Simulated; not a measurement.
The cell is CdTe (P6_3mc) from a database structure; cell and atoms were relaxed with r2SCAN. The symmetry is P6_3mc (No. 186, hexagonal); a = 4.634 Å, c = 7.596 Å in the conventional setting, 35.32 Å³ an atom. Around Cd lie 4 Te at 2.84 Å; around Te lie 4 Cd at 2.84 Å.

5 runs of the program on this cell differ in the functional (and in the settings that go with it). Levels are in eV from each run's valence top; v1 is the last filled band, c1 the first empty one.

Run A, mean stress -0.1 GPa (compression positive):

| point | v5 | v3 | v1 | c1 | c2 | c3 |
| --- | --- | --- | --- | --- | --- | --- |
| Γ | -0.83 | -0.09 | 0.00 | 2.14 | 3.05 | 6.07 |
| M | -3.95 | -1.93 | -0.82 | 3.87 | 4.13 | 5.50 |
| K | -4.14 | -2.02 | -1.85 | 4.75 | 5.72 | 5.72 |
| A | -2.84 | -0.44 | -0.44 | 3.45 | 3.45 | 6.53 |

Run B, mean stress 0.0 GPa (compression positive):

| point | v5 | v3 | v1 | c1 | c2 | c3 |
| --- | --- | --- | --- | --- | --- | --- |
| Γ | -0.80 | -0.07 | 0.00 | 1.55 | 2.42 | 5.41 |
| M | -3.86 | -1.88 | -0.79 | 3.22 | 3.48 | 4.84 |
| K | -4.05 | -1.97 | -1.79 | 4.10 | 5.02 | 5.02 |
| A | -2.78 | -0.43 | -0.43 | 2.81 | 2.81 | 5.86 |

Run C, mean stress -2.7 GPa (compression positive):

| point | v5 | v3 | v1 | c1 | c2 | c3 |
| --- | --- | --- | --- | --- | --- | --- |
| Γ | -0.75 | -0.07 | 0.00 | 0.44 | 1.44 | 4.48 |
| M | -3.71 | -1.77 | -0.74 | 2.33 | 2.47 | 4.00 |
| K | -3.91 | -1.86 | -1.68 | 3.29 | 3.93 | 3.93 |
| A | -2.73 | -0.40 | -0.40 | 1.80 | 1.80 | 4.93 |

Run D, mean stress +1.0 GPa (compression positive):

| point | v5 | v3 | v1 | c1 | c2 | c3 |
| --- | --- | --- | --- | --- | --- | --- |
| Γ | -0.74 | -0.07 | 0.00 | 0.70 | 1.62 | 4.57 |
| M | -3.63 | -1.74 | -0.73 | 2.48 | 2.63 | 4.13 |
| K | -3.82 | -1.83 | -1.65 | 3.44 | 4.04 | 4.04 |
| A | -2.65 | -0.40 | -0.40 | 1.98 | 1.98 | 5.01 |

Run E, mean stress 0.0 GPa (compression positive):

| point | v5 | v3 | v1 | c1 | c2 | c3 |
| --- | --- | --- | --- | --- | --- | --- |
| Γ | -0.76 | -0.07 | 0.00 | 1.21 | 2.03 | 4.99 |
| M | -3.65 | -1.78 | -0.75 | 2.79 | 3.05 | 4.40 |
| K | -3.83 | -1.87 | -1.69 | 3.67 | 4.47 | 4.47 |
| A | -2.63 | -0.40 | -0.40 | 2.42 | 2.42 | 5.44 |

Task: Match the runs to LDA, PBE, r2SCAN, HSE06, PBE0.

Result: A is PBE0, B is HSE06, C is LDA, D is PBE, E is r2SCAN. In order of the gap: LDA 0.44, PBE 0.70, r2SCAN 1.21, HSE06 1.55, PBE0 2.14 eV.

No spin polarisation and no zero-point or thermal motion.

Spin-orbit coupling is left out, which matters wherever the heavy atoms make up the band edges.

The stress of a hybrid is loosely converged in these runs.

The meshes of the hybrids are coarse, so their gaps aren't converged to the digits shown.

Wall time of the runs with 4 atoms in the input: LDA single point, 14 s; r2SCAN single point, 27 s; PBE band structure, 33 s; PBE relaxation, 42 s; r2SCAN relaxation, 80 s; HSE06 single point, 5.1 min; PBE0 single point, 5.2 min. They ran on 2 threads of Arm Neoverse N1. Launch command: `dft run input.yaml --threads 2 --pin off --max-ram 2211MiB --backend cpu --events-out ev --progress --plain --runs-dir out`. Each time covers all that its run computed. The hosts were shared with other jobs. The program was a development build.
